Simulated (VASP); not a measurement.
Wanted: the native input for a VASP 6.6.1 run.

| Property | Result |
| --- | --- |
| Task | single point |
| Functional | PBEsol |
| Potentials or basis | VASP PAW PBE potentials, release 64 (In_d, Ga_d, Ag, S) |
| Cutoff | 520 eV |
| k mesh | 4 × 4 × 4 |
| Occupations | gaussian, width 0.1 eV |
| Spin | no spin polarisation |
| Dipole correction | no |
| Further INCAR settings | ALGO = Fast; EDIFF = 1e-06; NBANDS = 46 |

The structure of InGaAg2S4 lies in POSCAR:

```
InGaAg2S4
1.0
   -2.9258320000      2.9258320000      5.5159760000
    2.9258320000     -2.9258320000      5.5159760000
    2.9258320000      2.9258320000     -5.5159760000
In Ga Ag S
1 1 2 4
Direct
    0.5000000000      0.5000000000      0.0000000000
    0.7500000000      0.2500000000      0.5000000000
    0.2500000000      0.7500000000      0.5000000000
    0.0000000000      0.0000000000      0.0000000000
    0.6330900000      0.5955620000      0.4920490000
    0.1035130000      0.1410410000      0.5079510000
    0.8589590000      0.3669100000      0.9624720000
    0.4044380000      0.8964870000      0.0375280000
```

The cell comes from a database or a generator and needn't be the stable form of this composition.

These files were run (other wordings do the same):

INCAR

```
  ALGO = Fast
  EDIFF = 1E-6
  ENCUT = 520
  GGA = PS
  ISIF = 2
  ISMEAR = 0
  LASPH = True
  LCHARG = True
  LELF = True
  LREAL = False
  LVHAR = True
  LWAVE = False
  NBANDS = 46
  NELM = 100
  PREC = Accurate
  SIGMA = 0.1
```

KPOINTS

```
k-points
0
Gamma
  4 4 4
```

Potentials or basis: VASP PAW PBE potentials, release 64 (In_d, Ga_d, Ag, S).

Command:

```console
$ cat potpaw_PBE.64/In_d/POTCAR potpaw_PBE.64/Ga_d/POTCAR potpaw_PBE.64/Ag/POTCAR potpaw_PBE.64/S/POTCAR > POTCAR
$ mpirun -np 1 vasp_std > vasp.out
```

Results of the run:

* Pressure: -3.1 GPa
* Largest force: 0.077 eV/Å
* Band gap on the k mesh: 0.52 eV, direct

Caveat: the PAW data sets were made with another functional, which shifts forces and pressure a little; spin-orbit coupling is left out, which moves the levels of the heavy elements.

It took 3.3 min on 1 thread of Intel(R) Xeon(R) Platinum 8559C (Emerald Rapids), with other jobs on the host, peak memory 0.47 GiB.
